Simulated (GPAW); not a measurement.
# BaFeO3 (Pm-3m) in GPAW: a series of runs

The runs below take BaFeO3 through band structure, with PBEsol+U.

Program: GPAW 26.7.0. These are calculated values, not measurements. Logs are shortened: lines on timing, memory, paths and dates and some standing lists are left out, and cuts for length are marked. The log counts tension as positive stress, the text compression.

## 1. Starting point

Symmetry: Pm-3m, No. 221, cubic system. The conventional cell has a = 4.020 Å, b = 4.020 Å, c = 4.020 Å, α = 90.00°, β = 90.00°, γ = 90.00°. Ba (site symmetry m-3m) has 12 O at 2.84 Å as nearest neighbours. Around Fe (site symmetry m-3m) lie 6 O at 2.01 Å. O (site symmetry 4/mmm) is surrounded by 2 Fe at 2.01 Å.

## 2. Band structure, PBEsol+U, collinear spin, ferromagnetic start

Input file run.py:

```python
from ase import Atoms
from ase.dft.bandgap import bandgap
from ase.io import write
from ase.units import GPa
from gpaw import GPAW, PW, setup_paths

setup_paths.insert(0, '.')

atoms = Atoms(['Ba', 'Fe', 'O', 'O', 'O'],
              cell=[[4.02, 0.0, 0.0],
                    [0.0, 4.02, 0.0],
                    [0.0, 0.0, 4.02]],
              scaled_positions=[[0.0, 0.0, 0.0],
                                [0.5, 0.5, 0.5],
                                [0.5, 0.0, 0.5],
                                [0.0, 0.5, 0.5],
                                [0.5, 0.5, 0.0]],
              pbc=True)
atoms.set_initial_magnetic_moments([0.0, 3.0, 0.0, 0.0, 0.0])

calc = GPAW(mode=PW(800),
            xc='PBEsol',
            kpts={'size': (6, 6, 6), 'gamma': True},
            occupations={'name': 'fermi-dirac', 'width': 0.05},
            setups={'Fe': ':d,6.0'},
            nbands=33,
            convergence={'density': 1e-05, 'energy': 1e-05},
            maxiter=150,
            txt='gpaw.txt')
atoms.calc = calc
energy = atoms.get_potential_energy()
forces = atoms.get_forces()
stress = atoms.get_stress()
calc.write('gs.gpw')
write('result.traj', atoms)
print(f'Energy: {energy:.6f} eV')
print('Forces (eV/A):')
print(forces.round(4))
print('Stress (GPa):', (stress / GPa).round(3))
print('Moments:', calc.get_magnetic_moments().round(3))
print('Fermi level:', round(calc.get_fermi_level(), 4), 'eV')
print(f'Gap: {bandgap(calc)[0]:.4f} eV, direct: {bandgap(calc, direct=True)[0]:.4f} eV')

path = atoms.cell.bandpath('GXMGRX,MR', npoints=60, eps=1e-4)
bs_calc = calc.fixed_density(kpts=path, symmetry='off', nbands=49,
                             convergence={'bands': 'CBM+6.0', 'eigenstates': 1e-6}, txt='bands.txt')
bs = bs_calc.band_structure()
bs.write('bs.json')
print(f'Gap on the path: {bandgap(bs_calc)[0]:.4f} eV')
```

Potentials or basis: PAW data sets generated in the run's folder for this functional, pw.

On the command line:

```
gpaw-setup -f PBEsol Ba Fe O
OMP_NUM_THREADS=1 python run.py
```

gpaw.txt:

```text
__  _  _
 | _ |_)|_||  |
 |__||  | ||/\| - 26.7.0

Input parameters:
  mode=PW(ecut=800.0),
  convergence={'density': 1e-05, 'energy': 1e-05},
  kpts=MonkhorstPack(size=(6, 6, 6), gamma=True),
  maxiter=150,
  nbands=33,
  occupations=Occupations(name='fermi-dirac', width=0.05),
  setups={'Fe': ':d,6.0'},
  xc=XC(name='PBEsol')

Diagonalizing LCAO Hamiltonian
Converting LCAO to pw mode
   .---------.
  /|         |
 * |         |
 | |         |
 |O|   Fe    |
 | .--O------.
 |/    O    /
 Ba--------*

Atoms  # Å, Bohr magnetons
|   | symbol |        x |        y |        z |    initial magnetic moments |
|---|--------|----------|----------|----------|-----------------------------|
| 0 |     Ba | 0.000000 | 0.000000 | 0.000000 | ( 0.0000,  0.0000,  0.0000) |
| 1 |     Fe | 2.010000 | 2.010000 | 2.010000 | ( 0.0000,  0.0000,  3.0000) |
| 2 |      O | 2.010000 | 0.000000 | 2.010000 | ( 0.0000,  0.0000,  0.0000) |
| 3 |      O | 0.000000 | 2.010000 | 2.010000 | ( 0.0000,  0.0000,  0.0000) |
| 4 |      O | 2.010000 | 2.010000 | 0.000000 | ( 0.0000,  0.0000,  0.0000) |

Unit cell  # Å
| periodic |        x |        y |        z |  lengths |    angles |
|----------|----------|----------|----------|----------|-----------|
|      yes | 4.020000 | 0.000000 | 0.000000 | 4.020000 | 90.000000 |
|      yes | 0.000000 | 4.020000 | 0.000000 | 4.020000 | 90.000000 |
|      yes | 0.000000 | 0.000000 | 4.020000 | 4.020000 | 90.000000 |

Number of symmetries: 48
Symmetry operations  # r_c * U_cc + t_c -> r_c
|    | kind |            matrix            |
|----|------|------------------------------|
|  0 |  E   |  1, 0, 0,  0, 1, 0,  0, 0, 1 |
|  1 |  σ   |  1, 0, 0,  0, 1, 0,  0, 0,-1 |
|  2 |  σ   |  1, 0, 0,  0, 0, 1,  0, 1, 0 |
|  3 |  C4  |  1, 0, 0,  0, 0, 1,  0,-1, 0 |
|  4 |  C4  |  1, 0, 0,  0, 0,-1,  0, 1, 0 |
|  5 |  σ   |  1, 0, 0,  0, 0,-1,  0,-1, 0 |
|  6 |  σ   |  1, 0, 0,  0,-1, 0,  0, 0, 1 |
|  7 |  C2  |  1, 0, 0,  0,-1, 0,  0, 0,-1 |
|  8 |  σ   |  0, 1, 0,  1, 0, 0,  0, 0, 1 |
|  9 |  C2  |  0, 1, 0,  1, 0, 0,  0, 0,-1 |
| 10 |  C3  |  0, 1, 0,  0, 0, 1,  1, 0, 0 |
| 11 |  S6  |  0, 1, 0,  0, 0, 1, -1, 0, 0 |
| 12 |  S6  |  0, 1, 0,  0, 0,-1,  1, 0, 0 |
| 13 |  C3  |  0, 1, 0,  0, 0,-1, -1, 0, 0 |
| 14 |  C4  |  0, 1, 0, -1, 0, 0,  0, 0, 1 |
| 15 |  S4  |  0, 1, 0, -1, 0, 0,  0, 0,-1 |
| 16 |  C3  |  0, 0, 1,  1, 0, 0,  0, 1, 0 |
| 17 |  S6  |  0, 0, 1,  1, 0, 0,  0,-1, 0 |
| 18 |  σ   |  0, 0, 1,  0, 1, 0,  1, 0, 0 |
| 19 |  C4  |  0, 0, 1,  0, 1, 0, -1, 0, 0 |
| 20 |  C2  |  0, 0, 1,  0,-1, 0,  1, 0, 0 |
| 21 |  S4  |  0, 0, 1,  0,-1, 0, -1, 0, 0 |
| 22 |  S6  |  0, 0, 1, -1, 0, 0,  0, 1, 0 |
| 23 |  C3  |  0, 0, 1, -1, 0, 0,  0,-1, 0 |
| 24 |  S6  |  0, 0,-1,  1, 0, 0,  0, 1, 0 |
| 25 |  C3  |  0, 0,-1,  1, 0, 0,  0,-1, 0 |
| 26 |  C4  |  0, 0,-1,  0, 1, 0,  1, 0, 0 |
| 27 |  σ   |  0, 0,-1,  0, 1, 0, -1, 0, 0 |
| 28 |  S4  |  0, 0,-1,  0,-1, 0,  1, 0, 0 |
| 29 |  C2  |  0, 0,-1,  0,-1, 0, -1, 0, 0 |
| 30 |  C3  |  0, 0,-1, -1, 0, 0,  0, 1, 0 |
| 31 |  S6  |  0, 0,-1, -1, 0, 0,  0,-1, 0 |
| 32 |  C4  |  0,-1, 0,  1, 0, 0,  0, 0, 1 |
| 33 |  S4  |  0,-1, 0,  1, 0, 0,  0, 0,-1 |
| 34 |  S6  |  0,-1, 0,  0, 0, 1,  1, 0, 0 |
| 35 |  C3  |  0,-1, 0,  0, 0, 1, -1, 0, 0 |
| 36 |  C3  |  0,-1, 0,  0, 0,-1,  1, 0, 0 |
| 37 |  S6  |  0,-1, 0,  0, 0,-1, -1, 0, 0 |
| 38 |  σ   |  0,-1, 0, -1, 0, 0,  0, 0, 1 |
| 39 |  C2  |  0,-1, 0, -1, 0, 0,  0, 0,-1 |
| 40 |  σ   | -1, 0, 0,  0, 1, 0,  0, 0, 1 |
| 41 |  C2  | -1, 0, 0,  0, 1, 0,  0, 0,-1 |
| 42 |  C2  | -1, 0, 0,  0, 0, 1,  0, 1, 0 |
| 43 |  S4  | -1, 0, 0,  0, 0, 1,  0,-1, 0 |
| 44 |  S4  | -1, 0, 0,  0, 0,-1,  0, 1, 0 |
| 45 |  C2  | -1, 0, 0,  0, 0,-1,  0,-1, 0 |
| 46 |  C2  | -1, 0, 0,  0,-1, 0,  0, 0, 1 |
| 47 |  i   | -1, 0, 0,  0,-1, 0,  0, 0,-1 |

BZ-sampling:
  Number of BZ points: 216
  Number of IBZ points: 20

  Monkhorst-Pack size: [6, 6, 6]
  Monkhorst-Pack shift: [0.08333333333333333, 0.08333333333333333, 0.08333333333333333]

K-points  # in reciprocal-cell coordinates
|     |                                coordinates |     weight |
|-----|--------------------------------------------|------------|
|   0 | (  0.00000000,   0.00000000,   0.00000000) | 0.00462963 |
|   1 | (  0.16666667,   0.00000000,   0.00000000) | 0.02777778 |
|   2 | (  0.16666667,   0.16666667,   0.00000000) | 0.05555556 |
|   3 | (  0.16666667,   0.16666667,   0.16666667) | 0.03703704 |
|   4 | (  0.33333333,   0.00000000,   0.00000000) | 0.02777778 |
|   5 | (  0.33333333,   0.16666667,   0.00000000) | 0.11111111 |
|   6 | (  0.33333333,   0.16666667,   0.16666667) | 0.11111111 |
|   7 | (  0.33333333,   0.33333333,   0.00000000) | 0.05555556 |
|   8 | (  0.33333333,   0.33333333,   0.16666667) | 0.11111111 |
|   9 | (  0.33333333,   0.33333333,   0.33333333) | 0.03703704 |
| ... |                                            |            |
|  19 | (  0.50000000,   0.50000000,   0.50000000) | 0.00462963 |

Plane wave coefficients: 3362
Cutoff: 800.0 eV

Spin-components: 2 (collinear spins)
Bands:           33
Projectors:      27
Spin-degeneracy: 1
Datatype:        complex128

Parallelization:
  kpt:    1
  domain: 1
  band:   1

Density:
  Valence electrons: 36.0
  Components: 2
  Grid points: [27 27 27]
  Charge: 0.0  # |e|

Potential:
  Grid points: [27 27 27]

species:
  Ba:
    name:    Barium
    Z:       56.0
    valence: 10
    core:    46
    charge:  0.0  # [|e|]
    compensation charges:
      type: gauss
      rc: 0.37  # [Å]
      lmax: 2
    cutoffs:
      filter: 2.06  # [Å]
      core: 2.33  # [Å]
    projectors
    | kind |    occ | energy [eV] | rcut [Å] |
    |------|--------|-------------|----------|
    |   5s |  2.000 |     -33.673 |    1.164 |
    |   6s |  2.000 |      -3.245 |    1.164 |
    |   5p |  6.000 |     -18.749 |    1.164 |
    |    p |        |       0.000 |    1.164 |
    |    d |        |       0.000 |    1.164 |
    |    d |        |      27.211 |    1.164 |

    Using partial waves for Ba as LCAO basis

  Fe:
    name:    Iron
    Z:       26.0
    valence: 8
    core:    18
    charge:  0.0  # [|e|]
    Hubbard: {U: 6.0,  # eV
              l: 2,
              scale: True}
    compensation charges:
      type: gauss
      rc: 0.33  # [Å]
      lmax: 2
    cutoffs:
      filter: 2.06  # [Å]
      core: 2.67  # [Å]
    projectors
    | kind |    occ | energy [eV] | rcut [Å] |
    |------|--------|-------------|----------|
    |   4s |  2.000 |      -5.310 |    1.164 |
    |   4p |  0.000 |      -1.300 |    1.058 |
    |   3d |  6.000 |      -7.529 |    1.058 |
    |    s |        |      21.902 |    1.164 |
    |    p |        |      25.911 |    1.058 |
    |    d |        |      19.682 |    1.058 |

    Using partial waves for Fe as LCAO basis

  O:
    name:    Oxygen
    Z:       8.0
    valence: 6
    core:    2
    charge:  0.0  # [|e|]
    compensation charges:
      type: gauss
      rc: 0.21  # [Å]
      lmax: 2
    cutoffs:
      filter: 1.17  # [Å]
      core: 0.83  # [Å]
    projectors
    | kind |    occ | energy [eV] | rcut [Å] |
    |------|--------|-------------|----------|
    |   2s |  2.000 |     -23.808 |    0.688 |
    |   2p |  4.000 |      -8.972 |    0.598 |
    |    s |        |       3.404 |    0.688 |
    |    p |        |      18.239 |    0.598 |
    |    d |        |       0.000 |    0.619 |

    Using partial waves for O as LCAO basis

Reference energy: -261879.778437  # eV

eigensolver:
  PPCG
  Converge bands: occupied
  niter=2

density mixing:
  MSR1-Mixer
  Pratt-step length: 0.05
  Maximum mixing coefficient: 0.75
  Old densities: 10
  SVD Regularization: 0.005
  Good broyden scale: 1.0
  Trust region scale: 1.0
  Backstep threshold: 4.0
  History deletion threshold: 6.0
  Fourier metric: weight=20.0, sigma=0.015

occupation numbers:
  Fermi-Dirac:
    width: 0.0500  # eV

poisson solver:
  ecut: 6400.0  # eV

xc functional:
  name: PBEsol with 2 nearest neighbor stencil

convergence criteria:
- Maximum integral of absolute [dens]ity change: 1e-05 electrons / valence electron
- Maximum [total energy] change in last 3 cyles: 1e-05 eV / valence electron
- Maximum integral of absolute [eigenst]ate change: 4e-08 eV^2 / valence electron
maximum number of iterations: 150

SCF iterations
|iter     | |      energy | eigst |  dens |  magmom |
|---------|-|-------------|-------|-------|---------|
|iter:   1| |  -38.564371 | +0.30 |       |  +3.0098|
|iter:   2| |  -36.977795 | -1.70 | -0.76 |  +3.0594|
|iter:   3| |  -35.367027 | -1.03 | -0.82 |  +3.4787|
|iter:   4| |  -35.520288 | -2.36 | -1.26 |  +3.7474|
|iter:   5| |  -35.633491 | -2.41 | -1.36 |  +4.0450|
|iter:   6| |  -35.650577 | -3.04 | -1.91 |  +4.2231|
|iter:   7| |  -35.650386 | -4.29 | -2.34 |  +4.2466|
|iter:   8| |  -35.650563c| -4.96 | -2.79 |  +4.2737|
|iter:   9| |  -35.650529c| -6.67 | -3.40 |  +4.2762|
|iter:  10| |  -35.650488c| -6.93 | -3.67 |  +4.2822|
|iter:  11| |  -35.650424c| -6.60 | -3.71 |  +4.2912|
|iter:  12| |  -35.650369c| -6.73 | -4.02 |  +4.2989|
|iter:  13| |  -35.650336c| -7.24 | -4.36 |  +4.3034|
|iter:  14| |  -35.650333c| -7.63c| -4.79 |  +4.3039|
|iter:  15| |  -35.650332c| -8.68c| -5.48c|  +4.3040|

Converged in 15 steps
Energy contributions relative to reference atoms: (reference = -261879.778437)

Energy contributions:
  Kinetic:          31.613813
  Coulomb:         -29.446535
  Zero:              0.727924
  External:          0.000000
  Xc:              -38.531687
  Entropy:          -0.027696
  Spinorbit:         0.000000
  ----------------------------
  Free energy:     -35.664180
  Extrapolated:    -35.650332

dipole moment: (-35.580877, -35.580877, -35.580877)  # |e|*Ang

Total magnetic moment: (0.000000, 0.000000, 4.303966)

Local magnetic moments
|        x |        y |         z |
|----------|----------|-----------|
| 0.000000 | 0.000000 | -0.000046 |  # Ba   0
| 0.000000 | 0.000000 |  4.144996 |  # Fe   1
| 0.000000 | 0.000000 |  0.019135 |  # O    2
| 0.000000 | 0.000000 |  0.019135 |  # O    3
| 0.000000 | 0.000000 |  0.019135 |  # O    4

Fermi level: 6.849
Eigenvalues  # (at kpt = [0.000, 0.000, 0.000])
| band index |      eig [eV] | occ [0-1] |      eig [eV] | occ [0-1] |
|------------|---------------|-----------|---------------|-----------|
|          0 |       -17.607 |     1.000 |       -17.604 |     1.000 |
|        ... |               |           |               |           |
|         11 |         0.148 |     1.000 |         5.973 |     1.000 |
|         12 |         3.652 |     1.000 |         5.973 |     1.000 |
|         13 |         3.652 |     1.000 |         6.772 |     0.825 |
|         14 |         3.652 |     1.000 |         6.772 |     0.825 |
|         15 |         5.846 |     1.000 |         6.772 |     0.825 |
|         16 |         5.846 |     1.000 |         8.927 |     0.000 |
|         17 |         5.846 |     1.000 |         8.927 |     0.000 |
|         18 |         6.722 |     0.927 |         8.927 |     0.000 |
|         19 |         6.722 |     0.927 |         9.437 |     0.000 |
|         20 |         6.722 |     0.927 |         9.437 |     0.000 |
|         21 |        12.063 |     0.000 |        12.096 |     0.000 |
|         22 |        12.063 |     0.000 |        12.096 |     0.000 |
|         23 |        13.080 |     0.000 |        13.599 |     0.000 |
|         24 |        14.903 |     0.000 |        15.354 |     0.000 |
|         25 |        14.903 |     0.000 |        15.354 |     0.000 |
|        ... |               |           |               |           |
|         32 |        24.922 |     0.000 |        26.434 |     0.000 |

No gap
No difference between direct/indirect transitions

Forces  # eV/Ang
|        x |        y |        z |
|----------|----------|----------|
|  0.00000 |  0.00000 |  0.00000 |  # Ba   0
| -0.00000 | -0.00000 | -0.00000 |  # Fe   1
| -0.00000 |  0.00000 |  0.00000 |  # O    2
|  0.00000 | -0.00000 | -0.00000 |  # O    3
|  0.00000 |  0.00000 |  0.00000 |  # O    4

Stress tensor  # eV/Ang^3
|        x |        y |        z |
|----------|----------|----------|
| 0.018290 | 0.000000 | 0.000000 |
| 0.000000 | 0.018290 | 0.000000 |
| 0.000000 | 0.000000 | 0.018290 |

# Writing to gs.gpw (mode='')
```

It took 4.2 min on 1 thread of Arm Neoverse V2, shared host; peak memory 0.69 GiB.

What came out:

| Property | Result |
| --- | --- |
| Free energy | -35.6642 eV |
| Pressure | -2.9 GPa |
| Band gap along the path | none (metal or under the smearing width) |
| Net moment | 4.30 μB per cell |
| Site moments | Ba -0.00; Fe +4.14; O +0.02 μB |

Levels at the corners of the path, in eV from the Fermi level:
Spin up:
```csv
point,band 16,band 17,band 18,band 19,band 20,band 21,band 22,band 23
Γ,-1.00,-1.00,-1.00,-0.13,-0.13,-0.13,5.21,5.21
X,-1.78,-1.44,-0.84,-0.84,-0.72,-0.72,7.18,7.70
M,-1.46,-1.46,-0.85,-0.85,-0.03,1.01,7.91,8.27
Γ,-1.00,-1.00,-1.00,-0.13,-0.13,-0.13,5.21,5.21
R,-0.98,0.04,0.04,0.04,1.02,1.02,6.64,6.64
X,-1.78,-1.44,-0.84,-0.84,-0.72,-0.72,7.18,7.70
M,-1.46,-1.46,-0.85,-0.85,-0.03,1.01,7.91,8.27
R,-0.98,0.04,0.04,0.04,1.02,1.02,6.64,6.64
```
Spin down:
```tsv
point	band 14	band 15	band 16	band 17	band 18	band 19
Γ	-0.08	-0.08	-0.08	2.08	2.08	2.08
X	-1.41	-0.80	-0.80	2.18	2.59	3.26
M	-0.72	-0.72	0.10	3.07	3.26	3.26
Γ	-0.08	-0.08	-0.08	2.08	2.08	2.08
R	0.18	0.18	0.18	3.70	3.70	3.70
X	-1.41	-0.80	-0.80	2.18	2.59	3.26
M	-0.72	-0.72	0.10	3.07	3.26	3.26
R	0.18	0.18	0.18	3.70	3.70	3.70
```

Caveat: spin-orbit coupling is left out, which moves the levels of the heavy elements; a cell with one magnetic atom can't hold antiferromagnetic order, which such compounds often take.

## 3. Band structure, PBEsol+U, collinear spin, ferromagnetic start

Edit run.py of step 2 so:

```diff
@@ -24,3 +24,3 @@
             occupations={'name': 'fermi-dirac', 'width': 0.05},
-            setups={'Fe': ':d,6.0'},
+            setups={'Fe': ':d,8.0'},
             nbands=33,
```

Potentials or basis: PAW data sets generated in the run's folder for this functional, pw.

On the command line:

```
gpaw-setup -f PBEsol Ba Fe O
OMP_NUM_THREADS=1 python run.py
```

Wall time 4.1 min (1 thread of Arm Neoverse V2, shared host); peak memory 0.69 GiB.

It converged, with:

```
Free energy             : -35.4229 eV
Pressure                : -1.2 GPa
Band gap along the path : none (metal or under the smearing width)
Net moment              : 4.16 μB per cell
Site moments            : Ba -0.00; Fe +4.31; O -0.05 μB
```

Levels at the corners of the path, in eV from the Fermi level:
Spin up:
```
point  band 17  band 18  band 19  band 20  band 21  band 22  band 23
    Γ    -0.91    -0.91    -0.04    -0.04    -0.04     5.21     5.21
    X    -1.71    -0.76    -0.76    -0.69    -0.69     7.21     7.71
    M    -1.47    -0.76    -0.76     0.08     0.71     7.91     8.29
    Γ    -0.91    -0.91    -0.04    -0.04    -0.04     5.21     5.21
    R     0.15     0.15     0.15     0.73     0.73     6.61     6.61
    X    -1.71    -0.76    -0.76    -0.69    -0.69     7.21     7.71
    M    -1.47    -0.76    -0.76     0.08     0.71     7.91     8.29
    R     0.15     0.15     0.15     0.73     0.73     6.61     6.61
```
Spin down:
| point | band 13 | band 14 | band 15 | band 16 | band 17 | band 18 | band 19 | band 20 |
| --- | --- | --- | --- | --- | --- | --- | --- | --- |
| Γ | -0.96 | -0.15 | -0.15 | -0.15 | 2.77 | 2.77 | 2.77 | 3.23 |
| X | -1.40 | -1.40 | -0.87 | -0.87 | 2.91 | 3.23 | 3.95 | 3.95 |
| M | -2.23 | -0.80 | -0.80 | 0.02 | 3.65 | 3.96 | 3.96 | 4.26 |
| Γ | -0.96 | -0.15 | -0.15 | -0.15 | 2.77 | 2.77 | 2.77 | 3.23 |
| R | -1.92 | 0.09 | 0.09 | 0.09 | 4.41 | 4.41 | 4.41 | 5.95 |
| X | -1.40 | -1.40 | -0.87 | -0.87 | 2.91 | 3.23 | 3.95 | 3.95 |
| M | -2.23 | -0.80 | -0.80 | 0.02 | 3.65 | 3.96 | 3.96 | 4.26 |
| R | -1.92 | 0.09 | 0.09 | 0.09 | 4.41 | 4.41 | 4.41 | 5.95 |

Caveat: spin-orbit coupling is left out, which moves the levels of the heavy elements; a cell with one magnetic atom can't hold antiferromagnetic order, which such compounds often take.
